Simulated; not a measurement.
# 4 layers of MoSe2: gaps at several levels of theory, part 3 of 4

Take 4 layers of MoSe2 out of the relaxed bulk and relax. Aim: the gap, band edges and levels at named points of 4 layers of MoSe2.

DFT PBE+D3(BJ), scalar-relativistic, plane waves, PAW. Earlier steps stand in the parts before. Steps at another level of theory say so in their titles or inputs.

### 7 Relaxing again with PBE

Input file input.yaml:

```yaml
crystal:
  lattice:
    - [3.2784043662, 0.0, 0.0]
    - [-1.6392021831, 2.839181465, 0.0]
    - [0.0, 0.0, 70.877581658]
  atoms:
    - { symbol: Se, position: [0.3333333333, 0.6666666667, 0.3415534491] }
    - { symbol: Mo, position: [0.6666666667, 0.3333333333, 0.3651902461] }
    - { symbol: Se, position: [0.3333333333, 0.6666666667, 0.3888220222] }
    - { symbol: Se, position: [0.6666666667, 0.3333333333, 0.4314756526] }
    - { symbol: Mo, position: [0.3333333333, 0.6666666667, 0.4550890085] }
    - { symbol: Se, position: [0.6666666667, 0.3333333333, 0.478702209] }
    - { symbol: Se, position: [0.3333333333, 0.6666666667, 0.521297791] }
    - { symbol: Mo, position: [0.6666666667, 0.3333333333, 0.5449109915] }
    - { symbol: Se, position: [0.3333333333, 0.6666666667, 0.5685243474] }
    - { symbol: Se, position: [0.6666666667, 0.3333333333, 0.6111779778] }
    - { symbol: Mo, position: [0.3333333333, 0.6666666667, 0.6348097539] }
    - { symbol: Se, position: [0.6666666667, 0.3333333333, 0.6584465509] }
  periodic: [true, true, false]
basis:
  ecutwfc: 420
kpoints:
  mp_grid: { grid: [9, 9, 1] }
hamiltonian:
  xc: pbe
scf:
  occupations: { method: gaussian, width: 0.02 }
output:
  forces: true
  stress: true
  eigenvalues: true
  write_density: true
  write_potential: true
  elf: true
  volumetric_format: npy
relax:
  adjacent_minimum: "off"
  f_tol: 0.005
  max_steps: 50
  cell: { stress_2d_tol: 0.02 }
```

Command:

```bash
dft run input.yaml --threads 8 --pin off --max-ram 22528MiB --backend cpu --events-out ev --progress --plain --runs-dir out
```

Log:

```text
Warning: RAYON_NUM_THREADS=8 ignored (pool sized by the plan → 8); use --threads N
Engine: dft, aarch64-unknown-linux-gnu
Pseudopotentials: kind: paw
Pseudopotential: Se, paw, valence charge 16, recommended cutoff 420 eV (normal), Se.paw
Pseudopotential: Mo, paw, valence charge 14, recommended cutoff 420 eV (normal), Mo.paw
Functional definition: PBE
  parameter kappa = 0.804
  parameter beta = 0.06672455060314922
  exchange = pbe_x(kappa = kappa, mu = beta*pi^2/3)
  correlation = pbe_c(beta = beta)
Crystal: 12 atoms, lattice volume = 659.727 Å³
Basis set: ecut = 420 eV, 13113 PW (Γ), exchange–correlation on 48×48×960 points (8 copies of the dense FFT grid, shifted against one another)
Bands: 111, of which v1, the nominal top of the filled ones, is band 92 counted from 1 (91 counted from 0)
Symmetry: 12 space group operations
Space group: P-3m1 (ITA 164), of the structure as read, at distance tolerance 8.7e-5 Å
k-points: 12 of 81
Non-local potential: Se, projectors of the file, l = 0: 2, l = 1: 2, l = 2: 3, l = 3: 1
Non-local potential: Mo, projectors of the file, l = 0: 3, l = 1: 2, l = 2: 2, l = 3: 1
PAW form: soft (Blöchl's): semilocal exchange-correlation on the pseudo side does not see the compensation charge
PAW one-centre angular grid: Se, 590 points (default); XC on 64 Gauss nodes
PAW one-centre angular grid: Mo, 590 points (default); XC on 64 Gauss nodes
Initial density: superposition of atomic densities (neutral atoms: chi_scale 0, normalization atom), corrected by the library's trained network
Initial wavefunctions: pseudopotential atomic-orbital guess
Functional: x = pbe(κ = 0.804, μ = 0.2195149727645171), c = pbe(β = 0.06672455060314922)
SCF iter   1: F=—  HF=-63584.671619 eV  |F-HF|=—  |Δ(HF+E_count)|=         —  Δρ=3.20e-3  dr2=2.15e-1  ethr=1.77e-3  ⟨swp⟩=10.7  Hψ=6882  notcnv=0  defer=16
preconditioner: auto → Resta (q_TF=auto, 2.205 Å⁻¹)  ε∞=3.2  [insulator: Δε(μ)=0.912 eV  Ē_g=8.326 eV  σ=0.020 eV  W_gap=1.00  n_scr=48 (ndim 8)  ℏωp=12.3 eV  f_vac=0.636  D(μ)=0.00/eV (n_scr^D=0)  ε∞_Penn≈3.2  vacuum switching on, ρ_ref=5.0e-3 e/Å³]
SCF iter   2: F=—  HF=-63584.683171 eV  |F-HF|=—  |Δ(HF+E_count)|=   1.16e-2  Δρ=2.52e-3  dr2=3.07e-1  ethr=1.17e-4  ⟨swp⟩=4.2  Hψ=3074  notcnv=0  defer=129
SCF iter   3: F=—  HF=-63584.662868 eV  |F-HF|=—  |Δ(HF+E_count)|=   2.03e-2  Δρ=1.28e-3  dr2=4.73e-3  ethr=1.17e-4  ⟨swp⟩=3.7  Hψ=2321  notcnv=0  defer=121
SCF iter   4: F=—  HF=-63584.668390 eV  |F-HF|=—  |Δ(HF+E_count)|=   5.52e-3  Δρ=4.53e-4  dr2=9.78e-3  ethr=2.57e-6  ⟨swp⟩=3.8  Hψ=2623  notcnv=0  defer=125
SCF iter   5: F=—  HF=-63584.667709 eV  |F-HF|=—  |Δ(HF+E_count)|=   6.81e-4  Δρ=1.06e-4  dr2=4.71e-4  ethr=2.57e-6  ⟨swp⟩=2.9  Hψ=1866  notcnv=0  defer=126
SCF iter   6: F=—  HF=-63584.667675 eV  |F-HF|=—  |Δ(HF+E_count)|=   3.44e-5  Δρ=4.48e-5  dr2=2.64e-5  ethr=2.56e-7  ⟨swp⟩=2.9  Hψ=1895  notcnv=0  defer=126
SCF iter   7: F=—  HF=-63584.667398 eV  |F-HF|=—  |Δ(HF+E_count)|=   2.77e-4  Δρ=4.69e-5  dr2=4.99e-5  ethr=1.43e-8  ⟨swp⟩=3.7  Hψ=2329  notcnv=0  defer=126
SCF iter   8: F=—  HF=-63584.667393 eV  |F-HF|=—  |Δ(HF+E_count)|=   5.32e-6  Δρ=8.39e-6  dr2=1.63e-6  ethr=1.43e-8  ⟨swp⟩=2.7  Hψ=1576  notcnv=0  defer=126
SCF iter   9: F=—  HF=-63584.667393 eV  |F-HF|=—  |Δ(HF+E_count)|=   2.11e-7  Δρ=4.45e-6  dr2=3.80e-7  ethr=8.86e-10  ⟨swp⟩=3.0  Hψ=2333  notcnv=0  defer=126
iter 10 did not close the SCF: its close was put off until two iterations running show no level that it waits for move by more than its bar (scf_convergence_deferred on its scf_iter line)
SCF iter  10: F=-63584.667393 eV  HF=-63584.667393 eV  |F-HF|=1.69e-8  |Δ(HF+E_count)|=   3.42e-9  Δρ=2.33e-6  dr2=8.10e-8  ethr=5.43e-11  ⟨swp⟩=29.5  Hψ=14186  notcnv=0
iter 11 did not close the SCF: its close was put off until two iterations running show no level that it waits for move by more than its bar (scf_convergence_deferred on its scf_iter line)
SCF iter  11: F=-63584.667393 eV  HF=-63584.667393 eV  |F-HF|=1.07e-8  |Δ(HF+E_count)|=   2.70e-8  Δρ=6.56e-7  dr2=6.86e-9  ethr=4.40e-11  ⟨swp⟩=11.3  Hψ=9959  notcnv=0
SCF iter  12: F=-63584.667393 eV  HF=-63584.667393 eV  |F-HF|=6.96e-9  |Δ(HF+E_count)|=   1.13e-8  Δρ=2.79e-7  dr2=6.52e-10  ethr=3.73e-12  ⟨swp⟩=10.1  Hψ=8926  notcnv=0
SCF 1 converged in 12 iterations: F = -63584.667393 eV  dr2 = 6.52e-10
relax step   1: F+E_penalty+E_count = -63584.66739283 eV  Δ(F+E_penalty+E_count) = +0.000e0 eV  max|allowed force component| = 1.332e-1 eV/Å  Δτ_max = 0.0000 Å  P = +9.319 N/m  Ω = 659.727 Å³  fix = [c, alpha, beta]  reactions: c +0.000 N/m  (12 SCF iters, dr2 threshold 1.00e-7 eV, accepted)
[... from here on, the SCF cycles and remarks between the steps are left out ...]
relax step   2: F+E_penalty+E_count = -63584.69537085 eV  Δ(F+E_penalty+E_count) = -2.798e-2 eV  max|allowed force component| = 3.451e-1 eV/Å  Δτ_max = 0.1918 Å  P = -6.241 N/m  Ω = 702.122 Å³  energy of the carried Pulay correction = -2.024e-3 eV  fix = [c, alpha, beta]  reactions: c -0.000 N/m  (10 SCF iters, dr2 threshold 1.20e-6 eV, accepted)
relax step   3: F+E_penalty+E_count = -63584.83659418 eV  Δ(F+E_penalty+E_count) = -1.412e-1 eV  max|allowed force component| = 7.182e-2 eV/Å  Δτ_max = 0.1945 Å  P = -0.283 N/m  Ω = 680.694 Å³  energy of the carried Pulay correction = -1.017e-3 eV  fix = [c, alpha, beta]  reactions: c -0.000 N/m  (12 SCF iters, dr2 threshold 1.20e-6 eV, accepted)
relax step   4: F+E_penalty+E_count = -63584.87179647 eV  Δ(F+E_penalty+E_count) = -3.520e-2 eV  max|allowed force component| = 9.018e-2 eV/Å  Δτ_max = 0.2000 Å  P = -0.851 N/m  Ω = 679.247 Å³  energy of the carried Pulay correction = -9.480e-4 eV  fix = [c, alpha, beta]  reactions: c -0.000 N/m  (12 SCF iters, dr2 threshold 3.22e-7 eV, accepted)
relax step   5: F+E_penalty+E_count = -63584.89278010 eV  Δ(F+E_penalty+E_count) = -2.098e-2 eV  max|allowed force component| = 4.525e-2 eV/Å  Δτ_max = 0.1945 Å  P = +0.163 N/m  Ω = 677.057 Å³  energy of the carried Pulay correction = -8.430e-4 eV  fix = [c, alpha, beta]  reactions: c +0.000 N/m  (12 SCF iters, dr2 threshold 5.08e-7 eV, accepted)
relax step   6: F+E_penalty+E_count = -63584.90744338 eV  Δ(F+E_penalty+E_count) = -1.466e-2 eV  max|allowed force component| = 1.870e-2 eV/Å  Δτ_max = 0.1977 Å  P = +0.230 N/m  Ω = 677.124 Å³  energy of the carried Pulay correction = -8.462e-4 eV  fix = [c, alpha, beta]  reactions: c +0.000 N/m  (13 SCF iters, dr2 threshold 1.28e-7 eV, accepted)
relax step   7: F+E_penalty+E_count = -63584.91545056 eV  Δ(F+E_penalty+E_count) = -8.007e-3 eV  max|allowed force component| = 1.729e-2 eV/Å  Δτ_max = 0.1952 Å  P = -0.099 N/m  Ω = 677.268 Å³  energy of the carried Pulay correction = -8.531e-4 eV  fix = [c, alpha, beta]  reactions: c -0.000 N/m  (12 SCF iters, dr2 threshold 2.18e-8 eV, accepted)
Step failed. What follows is not a result of the run: it is the report of the last solve that finished, which converged after 12 SCF iterations.
Free energy (F): -63584.915451 eV
Harris-Foulkes:  -63584.915451 eV  (|F-HF|=1.03e-8)
Internal energy: -63584.915451 eV  (E = F + TS)
E sigma→0 (E₀):  -63584.915451 eV
Fermi energy:    -4.559752 eV
--- Per-component energies (eV) ---
  E_band       = -6446.317713
  E_kinetic    = 2712.170641
  E_local      = -2724621.870786  (includes V_loc(G=0)·N_el)
  E_nonlocal   = -4191.766638
  E_hartree    = 1360092.271839
  E_xc         = -1568.818096
  E_vxc        = -1703.130693  (∫ρ·V_xc dr)
  E_paw        = -28096.677972  (= ΣΔE_a)
  E_vpaw       = 1173.750284  (= ΣTr[D̂ρ^β])
  E_aug_tail   = -0.004196  (compensation charges beyond the density's cutoff)
  E_ewald      = 1332089.779758
  E_smearing   = -0.000000  (= −TS)
  E_closure    = -0.000000  (closes the sum)
  Σ components = -63584.915451   (vs F -63584.915451, Δ=0.00e0)
--- Forces (eV/Å), atoms counted from 1 ---
  atom   1  Se    -0.00000000     0.00000000     0.00209723
  atom   2  Mo    -0.00000000    -0.00000000    -0.00499394
  atom   3  Se     0.00000000     0.00000000    -0.01101749
  atom   4  Se    -0.00000000    -0.00000000     0.01272482
  atom   5  Mo     0.00000000     0.00000000    -0.00125157
  atom   6  Se     0.00000000    -0.00000000    -0.01728587
  atom   7  Se     0.00000000     0.00000000     0.01728587
  atom   8  Mo    -0.00000000    -0.00000000     0.00125157
  atom   9  Se    -0.00000000     0.00000000    -0.01272482
  atom  10  Se    -0.00000000    -0.00000000     0.01101749
  atom  11  Mo    -0.00000000     0.00000000     0.00499394
  atom  12  Se    -0.00000000    -0.00000000    -0.00209723
  max |Σ_I F_I| component: 1.85e-17 eV/Å
--- 2D stress c σ (N/m, compression-positive) ---
       -0.154002       0.000000      -0.000000
       -0.000000      -0.154002      -0.000000
       -0.000000      -0.000000      -0.000000
  P = ½ c Tr σ = -0.1540 N/m
--- Band table (eV; the first three rows and the last of 12) ---
  k-point 0: bands = ["-66.1642", "-66.1642", "-66.1635", "-66.1635", "-52.6967", "-52.6967", "-52.6967", "-52.6967", "-52.6960", "-52.6960", "-52.6960", "-52.6960", "-52.6945", "-52.6945", "-52.6945", "-52.6945", "-52.6922", "-52.6922", "-52.6922", "-52.6922", "-52.6570", "-52.6570", "-52.6570", "-52.6570", "-52.6557", "-52.6557", "-52.6557", "-52.6557", "-52.6544", "-52.6544", "-52.6544", "-52.6544", "-52.6508", "-52.6508", "-52.6508", "-52.6508", "-52.6415", "-52.6415", "-52.6392", "-52.6392", "-52.6386", "-52.6386", "-52.6342", "-52.6342", "-40.3028", "-40.3028", "-40.3019", "-40.3019", "-40.1410", "-40.1410", "-40.1410", "-40.1410", "-40.1403", "-40.1403", "-40.1403", "-40.1403", "-19.5171", "-19.4927", "-19.4702", "-19.4480", "-18.5412", "-18.5020", "-18.4671", "-18.4345", "-10.9057", "-10.7752", "-10.6344", "-10.4952", "-7.6700", "-7.4546", "-7.4546", "-7.4531", "-7.4531", "-7.4520", "-7.4520", "-7.4513", "-7.4513", "-7.3538", "-6.9823", "-6.5789", "-6.4852", "-6.4852", "-6.4813", "-6.4813", "-6.4782", "-6.4782", "-6.4755", "-6.4755", "-5.7770", "-5.5537", "-5.3706", "-5.2380", "-2.5140", "-2.5140", "-2.5072", "-2.5072", "-2.5014", "-2.5014", "-2.4972", "-2.4972", "-2.2940", "-2.2940", "-2.2760", "-2.2760", "-2.2612", "-2.2612", "-2.2483", "-2.2483", "-0.5488", "-0.5451", "0.0491"]
[... 3 lines left out ...]
  the weakly bound empty levels are not read free of the cell's end (walk_step)
End of that report.
Error: this geometry's ions and any external_charges that add to its thickness leave 10.42 Å inside the cut of a slab, less than keeps its energies, forces and levels apart from the length of the vector that does not repeat. The run stands on 70.9 Å: of a walk, start a new run from the last geometry that it wrote, on the cell written with it and without its state (checkpoint.read): that run sets the vector longer where half of it is under 11.4 Å longer than that thickness; else type it 73.9 Å high, and each fraction along it times the written length over the new; of a band, list its images (neb.initial_path)
```

Wall time 98 s (8 threads of Arm Neoverse V2, shared host); peak memory 3 GiB.

The program stopped on an error.

(Continued in part 4 of 4.)
